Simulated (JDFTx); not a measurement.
# SiP2 (Pa-3) in JDFTx: reference runs

Reference runs on SiP2: the cell as given and a disturbed copy.

Program: JDFTx 1.7.0 (patched build). These are calculated values, not measurements. Logs are shortened: lines on timing, memory, paths and dates and some standing lists are left out, and cuts for length are marked. The log counts tension as positive stress, the text compression.

## (1) Starting point

The structure is cubic, space group Pa-3 (No. 205). Conventional cell: a = 5.681 Å, b = 5.681 Å, c = 5.681 Å, α = 90.00°, β = 90.00°, γ = 90.00°. P (site symmetry 3) has 1 P at 2.16 Å and 3 Si at 2.39 Å as nearest neighbours. Around Si (site symmetry -3) lie 6 P at 2.39 Å.

## (2) Single point, PBEsol

Input file SiP2.in:

```
lattice \
   10.7355341140     0.0000000000     0.0000000000 \
    0.0000000000    10.7355341140     0.0000000000 \
    0.0000000000     0.0000000000    10.7355341140
coords-type Lattice
ion P      0.3904700000     0.1095300000     0.8904700000 1
ion P      0.1095300000     0.8904700000     0.3904700000 1
ion P      0.8904700000     0.3904700000     0.1095300000 1
ion P      0.6095300000     0.6095300000     0.6095300000 1
ion P      0.6095300000     0.8904700000     0.1095300000 1
ion P      0.8904700000     0.1095300000     0.6095300000 1
ion P      0.1095300000     0.6095300000     0.8904700000 1
ion P      0.3904700000     0.3904700000     0.3904700000 1
ion Si     0.0000000000     0.5000000000     0.5000000000 1
ion Si     0.5000000000     0.5000000000     0.0000000000 1
ion Si     0.5000000000     0.0000000000     0.5000000000 1
ion Si     0.0000000000     0.0000000000     0.0000000000 1

ion-species pseudo/P.upf
ion-species pseudo/Si.upf
elec-cutoff 22 176
elec-ex-corr gga-PBEsol
kpoint-folding 5 5 5
elec-smearing Fermi 0.0018374661
elec-n-bands 37
electronic-SCF nIterations 100 energyDiffThreshold 1e-09
electronic-minimize nIterations 30 energyDiffThreshold 1e-7
converge-empty-states yes
forces-output-coords Cartesian

dump-name run.$VAR
dump End Ecomponents EigStats BandEigs Kpoints Forces Stress ElecDensity Dtot KEdensity
```

Potentials or basis: PseudoDojo-SR-PBEsol-0.4.1-standard with smoothed tails.

Started as:

```
jdftx -c 1 -i SiP2.in -o SiP2.out
```

The log of the run:

```text
*************** JDFTx 1.7.0 (patched build) ***************

Input parsed successfully to the following command list (including defaults):
[... the input with its defaults ...]

---------- Setting up symmetries ----------

Found 48 point-group symmetries of the bravais lattice
Found 24 space-group symmetries with basis
Applied RMS atom displacement 2.63372e-17 bohrs to make symmetries exact.

---------- Initializing the Grid ----------
R =
[      10.7355            0            0  ]
[            0      10.7355            0  ]
[            0            0      10.7355  ]
unit cell volume = 1237.29
G =
[    0.58527          0          0  ]
[          0    0.58527          0  ]
[          0          0    0.58527  ]
Minimum fftbox size, Smin = [  68  68  68  ]
Chosen fftbox size, S = [  70  70  70  ]

---------- Initializing tighter grid for wavefunction operations ----------
R =
[      10.7355            0            0  ]
[            0      10.7355            0  ]
[            0            0      10.7355  ]
unit cell volume = 1237.29
G =
[    0.58527          0          0  ]
[          0    0.58527          0  ]
[          0          0    0.58527  ]
Minimum fftbox size, Smin = [  48  48  48  ]
Chosen fftbox size, S = [  48  48  48  ]

---------- Exchange Correlation functional ----------
Initalized PBEsol GGA exchange.
Initalized PBEsol GGA correlation.

---------- Setting up pseudopotentials ----------
Width of ionic core gaussian charges (only for fluid interactions / plotting) set to 0

Reading pseudopotential file 'pseudo/P.upf':
  'P' pseudopotential, 'PBESOL' functional
  Generated using ONCVPSP code by D. R. Hamann
  5 valence electrons, 2 orbitals, 6 projectors, 1001 radial grid points, with lMax = 2
    3S    l: 0   occupation:  2.0   eigenvalue: -0.511448
    3P    l: 1   occupation:  3.0   eigenvalue: -0.201377
  Core radius for overlap checks: 1.66 bohrs.

Reading pseudopotential file 'pseudo/Si.upf':
  'Si' pseudopotential, 'PBESOL' functional
  Generated using ONCVPSP code by D. R. Hamann
  4 valence electrons, 2 orbitals, 6 projectors, 1001 radial grid points, with lMax = 2
    3S    l: 0   occupation:  2.0   eigenvalue: -0.395742
    3P    l: 1   occupation:  2.0   eigenvalue: -0.149099
  Core radius for overlap checks: 1.86 bohrs.

Initialized 2 species with 12 total atoms.

Folded 1 k-points by 5x5x5 to 125 k-points.

---------- Setting up k-points, bands, fillings ----------
Reduced to 11 k-points under symmetry.
Computing the number of bands and number of electrons
Calculating initial fillings.
nElectrons:  56.000000   nBands: 37   nStates: 11

----- Setting up reduced wavefunction bases (one per k-point) -----
average nbasis = 6099.976 , ideal nbasis = 6098.162

---------- Setting up ewald sum ----------
Optimum gaussian width for ewald sums = 2.830546 bohr.
Real space sum over 729 unit cells with max indices [  4  4  4  ]
Reciprocal space sum over 3375 terms with max indices [  7  7  7  ]

---------- Allocating electronic variables ----------
Initializing wave functions:  linear combination of atomic orbitals
P pseudo-atom occupations:   s ( 2 )  p ( 3 )
Si pseudo-atom occupations:   s ( 2 )  p ( 2 )
	FillingsUpdate:  mu: +0.419367584  nElectrons: 56.000000
LCAOMinimize: Iter:   0  F: -68.1828952659113270  |grad|_K:  1.856e-03  alpha:  1.000e+00
	FillingsUpdate:  mu: +0.415599181  nElectrons: 56.000000
LCAOMinimize: Iter:   1  F: -68.2068113363899187  |grad|_K:  1.525e-04  alpha:  5.112e-01  linmin: -1.378e-01  cgtest:  2.114e-01
LCAOMinimize: Encountered beta<0, resetting CG.
[... 6 lines of inner loops ...]
LCAOMinimize: Iter:   4  F: -68.2070619641049518  |grad|_K:  3.504e-07  alpha:  7.486e-01  linmin: -2.658e-05  cgtest:  1.703e-04
	FillingsUpdate:  mu: +0.415537849  nElectrons: 56.000000
LCAOMinimize: Iter:   5  F: -68.2070619650609871  |grad|_K:  7.322e-08  alpha:  5.892e-01  linmin: -7.915e-05  cgtest:  1.026e-04
LCAOMinimize: Converged (|Delta F|<1.000000e-06 for 2 iters).

-------- Electronic minimization -----------
Will mix electronic density at each iteration.
	FillingsUpdate:  mu: +0.415537849  nElectrons: 56.000000
	FillingsUpdate:  mu: +0.368908035  nElectrons: 56.000000
SCF: Cycle:  0   F: -68.822822477331428   dF: -6.158e-01   |Residual|: 1.746e-01   |deigs|: 3.436e-02
	FillingsUpdate:  mu: +0.366281114  nElectrons: 56.000000
SCF: Cycle:  1   F: -68.856499604692814   dF: -3.368e-02   |Residual|: 9.243e-02   |deigs|: 4.695e-03
	FillingsUpdate:  mu: +0.366273945  nElectrons: 56.000000
SCF: Cycle:  2   F: -68.863235183707289   dF: -6.736e-03   |Residual|: 1.710e-02   |deigs|: 2.288e-03
	FillingsUpdate:  mu: +0.366181653  nElectrons: 56.000000
SCF: Cycle:  3   F: -68.863902880714207   dF: -6.677e-04   |Residual|: 9.298e-03   |deigs|: 1.202e-03
	FillingsUpdate:  mu: +0.366222558  nElectrons: 56.000000
SCF: Cycle:  4   F: -68.864019749319183   dF: -1.169e-04   |Residual|: 1.312e-03   |deigs|: 5.147e-04
	FillingsUpdate:  mu: +0.366209370  nElectrons: 56.000000
SCF: Cycle:  5   F: -68.864045640205859   dF: -2.589e-05   |Residual|: 8.409e-04   |deigs|: 3.110e-04
	FillingsUpdate:  mu: +0.366203731  nElectrons: 56.000000
SCF: Cycle:  6   F: -68.864051616119326   dF: -5.976e-06   |Residual|: 2.954e-04   |deigs|: 1.030e-04
	FillingsUpdate:  mu: +0.366200084  nElectrons: 56.000000
SCF: Cycle:  7   F: -68.864053813011296   dF: -2.197e-06   |Residual|: 1.032e-04   |deigs|: 6.369e-05
	FillingsUpdate:  mu: +0.366199965  nElectrons: 56.000000
SCF: Cycle:  8   F: -68.864054793773590   dF: -9.808e-07   |Residual|: 5.132e-05   |deigs|: 4.643e-05
	FillingsUpdate:  mu: +0.366200025  nElectrons: 56.000000
SCF: Cycle:  9   F: -68.864055271879337   dF: -4.781e-07   |Residual|: 3.413e-05   |deigs|: 3.451e-05
	FillingsUpdate:  mu: +0.366200121  nElectrons: 56.000000
SCF: Cycle: 10   F: -68.864055528503982   dF: -2.566e-07   |Residual|: 1.402e-05   |deigs|: 3.571e-05
	FillingsUpdate:  mu: +0.366200053  nElectrons: 56.000000
SCF: Cycle: 11   F: -68.864055653708945   dF: -1.252e-07   |Residual|: 1.229e-05   |deigs|: 2.663e-05
	FillingsUpdate:  mu: +0.366200011  nElectrons: 56.000000
SCF: Cycle: 12   F: -68.864055717669956   dF: -6.396e-08   |Residual|: 1.211e-05   |deigs|: 2.494e-05
	FillingsUpdate:  mu: +0.366200003  nElectrons: 56.000000
SCF: Cycle: 13   F: -68.864055752706605   dF: -3.504e-08   |Residual|: 1.486e-05   |deigs|: 2.034e-05
	FillingsUpdate:  mu: +0.366200107  nElectrons: 56.000000
SCF: Cycle: 14   F: -68.864055770521958   dF: -1.782e-08   |Residual|: 2.353e-05   |deigs|: 1.919e-05
	FillingsUpdate:  mu: +0.366199874  nElectrons: 56.000000
SCF: Cycle: 15   F: -68.864055781601493   dF: -1.108e-08   |Residual|: 1.067e-05   |deigs|: 2.188e-05
	FillingsUpdate:  mu: +0.366199850  nElectrons: 56.000000
SCF: Cycle: 16   F: -68.864055785575601   dF: -3.974e-09   |Residual|: 8.618e-06   |deigs|: 1.522e-05
	FillingsUpdate:  mu: +0.366199805  nElectrons: 56.000000
SCF: Cycle: 17   F: -68.864055787520130   dF: -1.945e-09   |Residual|: 5.937e-06   |deigs|: 1.283e-05
	FillingsUpdate:  mu: +0.366199747  nElectrons: 56.000000
SCF: Cycle: 18   F: -68.864055788699503   dF: -1.179e-09   |Residual|: 2.216e-06   |deigs|: 1.322e-05
	FillingsUpdate:  mu: +0.366199754  nElectrons: 56.000000
SCF: Cycle: 19   F: -68.864055789155316   dF: -4.558e-10   |Residual|: 3.160e-06   |deigs|: 1.116e-05
	FillingsUpdate:  mu: +0.366199747  nElectrons: 56.000000
SCF: Cycle: 20   F: -68.864055789403636   dF: -2.483e-10   |Residual|: 3.057e-06   |deigs|: 1.144e-05
SCF: Converged (|Delta E|<1.000000e-09 for 2 iters).

Setting wave functions to eigenvectors of Hamiltonian
Converging empty states (this may take a while):
EmptyStates: None of the convergence criteria satisfied.
|deigs|: 6.406e-04

# Stress tensor in Cartesian coordinates [Eh/a0^3]:
[ -2.18703e-05            0            0  ]
[            0 -2.18703e-05            0  ]
[            0            0 -2.18703e-05  ]

# Ionic positions in lattice coordinates:
ion P   0.390470000000000   0.109530000000000   0.890470000000000 1
ion P   0.109530000000000   0.890470000000000   0.390470000000000 1
ion P   0.890470000000000   0.390470000000000   0.109530000000000 1
ion P   0.609530000000000   0.609530000000000   0.609530000000000 1
ion P   0.609530000000000   0.890470000000000   0.109530000000000 1
ion P   0.890470000000000   0.109530000000000   0.609530000000000 1
ion P   0.109530000000000   0.609530000000000   0.890470000000000 1
ion P   0.390470000000000   0.390470000000000   0.390470000000000 1
ion Si   0.000000000000000   0.500000000000000   0.500000000000000 1
ion Si   0.500000000000000   0.500000000000000   0.000000000000000 1
ion Si   0.500000000000000   0.000000000000000   0.500000000000000 1
ion Si   0.000000000000000   0.000000000000000   0.000000000000000 1

# Forces in Cartesian coordinates:
force P  -0.000314142145720   0.000314142145720  -0.000314142145720 1
force P   0.000314142145720  -0.000314142145720  -0.000314142145720 1
force P  -0.000314142145720  -0.000314142145720   0.000314142145720 1
force P   0.000314142145720   0.000314142145720   0.000314142145720 1
force P   0.000314142145720  -0.000314142145720   0.000314142145720 1
force P  -0.000314142145720   0.000314142145720   0.000314142145720 1
force P   0.000314142145720   0.000314142145720  -0.000314142145720 1
force P  -0.000314142145720  -0.000314142145720  -0.000314142145720 1
force Si  -0.000000000000000  -0.000000000000000  -0.000000000000000 1
force Si   0.000000000000000   0.000000000000000   0.000000000000000 1
force Si   0.000000000000000  -0.000000000000000  -0.000000000000000 1
force Si  -0.000000000000000  -0.000000000000000   0.000000000000000 1

# Energy components:
   Eewald =      -78.5929701841022421
       EH =        2.9973662583458531
     Eloc =      -11.6743439850920936
      Enl =       10.6734363295755568
      Exc =      -22.9074240396653686
 Exc_core =        3.5272169436560632
       KE =       27.1130926911178101
-------------------------------------
     Etot =      -68.8636259861644362
       TS =        0.0004298032392060
-------------------------------------
        F =      -68.8640557894036363

IonicMinimize: Iter:   0  F: -68.864055789403636  |grad|_K:  2.565e-04
IonicMinimize: None of the convergence criteria satisfied after 0 iterations.

#--- Lowdin population analysis ---
# oxidation-state P -0.033 -0.033 -0.033 -0.033 -0.033 -0.033 -0.033 -0.033
# oxidation-state Si +0.275 +0.275 +0.275 +0.275

Dumping 'run.eigStats' ...
	eMin: -0.205784 at state 0 ( [ +0.000000 +0.000000 +0.000000 ] spin 0 )
	HOMO: +0.364828 at state 10 ( [ +0.400000 +0.400000 +0.400000 ] spin 0 )
	mu  : +0.366200
	LUMO: +0.370156 at state 2 ( [ +0.000000 +0.000000 +0.400000 ] spin 0 )
	eMax: +0.539670 at state 0 ( [ +0.000000 +0.000000 +0.000000 ] spin 0 )
	HOMO-LUMO gap: +0.005328
	Optical gap  : +0.007659 at state 10 ( [ +0.400000 +0.400000 +0.400000 ] spin 0 )
WARNING: the last solve of the electrons (or of bands or displaced states from it) ended unconverged.
Done!
[note: the HOMO, LUMO and gaps printed at the end count levels as full or empty at half filling, so they show a gap where a level is partly filled]
```

Run time: 1.8 min. Hardware: 1 thread of AMD EPYC 9R45 (Zen 5), shared host; peak memory 0.35 GiB.

What came out:

| Item | Value |
| --- | --- |
| Free energy | -1873.8864 eV |
| Pressure | 0.6 GPa |
| Largest force | 0.028 eV/Å |
| Band gap on the k mesh | none (metal or under the smearing width) |

Forces on the atoms (eV/Å):
```
P   -0.016  0.016 -0.016
P    0.016 -0.016 -0.016
P   -0.016 -0.016  0.016
P    0.016  0.016  0.016
P    0.016 -0.016  0.016
P   -0.016  0.016  0.016
P    0.016  0.016 -0.016
P   -0.016 -0.016 -0.016
Si   0.000  0.000  0.000
Si   0.000  0.000  0.000
Si   0.000  0.000  0.000
Si   0.000  0.000  0.000
```

Levels at points of the mesh, in eV from the Fermi level:
```tsv
k point	band 24	band 25	band 26	band 27	band 28	band 29	band 30	band 31	band 32	band 33
(0.00, 0.00, 0.00)	-1.14	-1.14	-1.14	0.16	0.16	1.45	1.91	2.87	2.87	2.87
```

Caveat: the empty levels aren't tightly converged.

## (3) Single point, PBEsol (atoms moved at random, drawn with an rms of 0.05 Å)

Input file SiP2.in:

```
lattice \
   10.7355341140     0.0000000000     0.0000000000 \
    0.0000000000    10.7355341140     0.0000000000 \
    0.0000000000     0.0000000000    10.7355341140
coords-type Lattice
ion P      0.3967570000     0.1104380000     0.8792520000 1
ion P      0.1063270000     0.8910880000     0.3909240000 1
ion P      0.8831130000     0.3910360000     0.1095260000 1
ion P      0.6038550000     0.6120410000     0.6058430000 1
ion P      0.6060480000     0.8917980000     0.1016180000 1
ion P      0.8927320000     0.1137800000     0.6110390000 1
ion P      0.1103710000     0.6111570000     0.8892500000 1
ion P      0.3961730000     0.3880200000     0.3892950000 1
ion Si    -0.0046110000     0.5041800000     0.4897260000 1
ion Si     0.4969900000     0.4996110000     0.0122880000 1
ion Si     0.4973050000    -0.0056780000     0.4994310000 1
ion Si     0.0087510000    -0.0035990000     0.0034080000 1

ion-species pseudo/P.upf
ion-species pseudo/Si.upf
elec-cutoff 22 176
elec-ex-corr gga-PBEsol
kpoint-folding 5 5 5
elec-smearing Fermi 0.0018374661
elec-n-bands 37
electronic-SCF nIterations 100 energyDiffThreshold 1e-09
electronic-minimize nIterations 30 energyDiffThreshold 1e-7
converge-empty-states yes
forces-output-coords Cartesian

dump-name run.$VAR
dump End Ecomponents EigStats BandEigs Kpoints Forces Stress
```

Potentials or basis: PseudoDojo-SR-PBEsol-0.4.1-standard with smoothed tails.

Started as:

```
jdftx -c 1 -i SiP2.in -o SiP2.out
```

Wall time 9.8 min (1 thread of AMD EPYC 9R45 (Zen 5), shared host); peak memory 1.6 GiB.

The run converged. Its results:

* Free energy: -1873.7438 eV
* Pressure: 1.0 GPa
* Largest force: 0.867 eV/Å
* Band gap on the k mesh: none (metal or under the smearing width)

Forces in eV/Å, atoms in the order of the input:
```
P   -0.481  0.177  0.499
P    0.169  0.125  0.031
P    0.551 -0.008 -0.335
P    0.422 -0.158  0.464
P    0.424 -0.109  0.414
P   -0.258 -0.119 -0.020
P   -0.178 -0.319  0.013
P   -0.699 -0.101  0.141
Si   0.143 -0.122  0.406
Si  -0.037  0.173 -0.849
Si   0.277  0.200 -0.478
Si  -0.335  0.261 -0.286
```

Stress tensor (GPa, compression positive):
```
 0.45 -0.38  0.56
-0.38  1.17 -0.05
 0.56 -0.05  1.42
```

Levels at points of the mesh, in eV from the Fermi level:
```csv
k point,band 26,band 27,band 28,band 29,band 30,band 31
"(0.00, 0.00, 0.00)",-1.08,0.13,0.19,1.45,1.90,2.80
```

Caveat: the empty levels aren't tightly converged.
